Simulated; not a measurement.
Clean, relaxed (110) surface of TiO2, space group I4_1/amd (No. 141) (top face towards +c; atoms held fixed, by place in the list: 1, 2, 3, 4, 5, 6):

```yaml
crystal:
  lattice:
    - [5.33253, 0.00000, 0.00000]
    - [-2.66627, 4.77317, 0.00000]
    - [0.00000, 0.00000, 22.33253]
  atoms:
    - { symbol: Ti, position: [0.50000, 0.00000, 0.38061] }
    - { symbol: O, position: [0.29238, 0.58476, 0.38061] }
    - { symbol: O, position: [0.70762, 0.41524, 0.38061] }
    - { symbol: Ti, position: [0.00000, 0.50000, 0.44031] }
    - { symbol: O, position: [0.79238, 0.08476, 0.44031] }
    - { symbol: O, position: [0.20762, 0.91524, 0.44031] }
    - { symbol: Ti, position: [0.00000, 0.00000, 0.49867] }
    - { symbol: O, position: [0.79837, 0.59263, 0.50376] }
    - { symbol: O, position: [0.20163, 0.40737, 0.50376] }
    - { symbol: Ti, position: [0.50000, 0.50000, 0.56991] }
    - { symbol: O, position: [0.27724, 0.06872, 0.55997] }
    - { symbol: O, position: [0.72276, 0.93128, 0.55997] }
    - { symbol: Ti, position: [0.50000, 0.00000, 0.60863] }
    - { symbol: O, position: [0.33214, 0.62450, 0.62690] }
    - { symbol: O, position: [0.66786, 0.37550, 0.62690] }
```

Level of theory: DFT PBEsol, scalar-relativistic, plane waves, PAW. Settings: cutoff 420 eV, Γ-centred mesh 6×6×1 on the computed 15-atom cell, Gaussian smearing of 0.05 eV; no spin polarisation. The cell repeats along c with a dipole correction in the vacuum.

Zn (atom) is adsorbed on the top face, one adsorbate per 25.5 Å², and relaxed from 2 starting sites (fractions of a and b). E_ads counts from the clean slab and the free adsorbate (spin-polarised where it has unpaired electrons); negative means bound. Heights count from the highest slab atom after relaxation. Δp counts per cell along +c. Bonded neighbours lie within 1.25 times the sum of covalent radii (1.35 for H) and, on that scale, within 12 % of the closest. With the adsorbate the cell is lengthened along c to keep the vacuum.

```csv
start,ends at,E_ads (eV),height (Å),shortest contact,Δp (e·Å)
"top (O) at (0.33, 0.62)","(0.73, 0.76), 2 bonded neighbours (Ti)",-0.39,1.44,Zn–O 2.28 Å,-0.029
"hollow (Ti-O-Ti) at (0.89, 0.79)","(0.00, 0.73), 1 bonded neighbour (Ti)",-0.55,0.86,Zn–O 2.00 Å,-0.012
```

Among the sites tried, the lowest end comes from the hollow (Ti-O-Ti) at (0.89, 0.79) start; other sites may lie lower.

Each end is the local minimum or symmetric point that its start leads to. The slab is only 5.3 Å thick, so the energies aren't converged with thickness.

Spin polarisation was left out, and a magnetic state may lie lower.

Wall-clock times, where recorded: PBEsol single point, 5.6 s on one thread (processor not recorded); PBEsol cell relaxation (6 atoms), 11 s on 4 threads of Intel Xeon 6975P-C (Granite Rapids); PBEsol relaxation (3 runs, 15 to 16 atoms), 92 s to 9.5 min each on 2 to 4 threads of Intel Xeon 6975P-C (Granite Rapids). Launch command of the longest: `dft run input.yaml --threads 2 --pin off --max-ram 5120MiB --backend cpu --events-out ev --progress --plain --runs-dir out`. This isn't a like-for-like benchmark. Some hosts were shared with other jobs. The program was a development build.
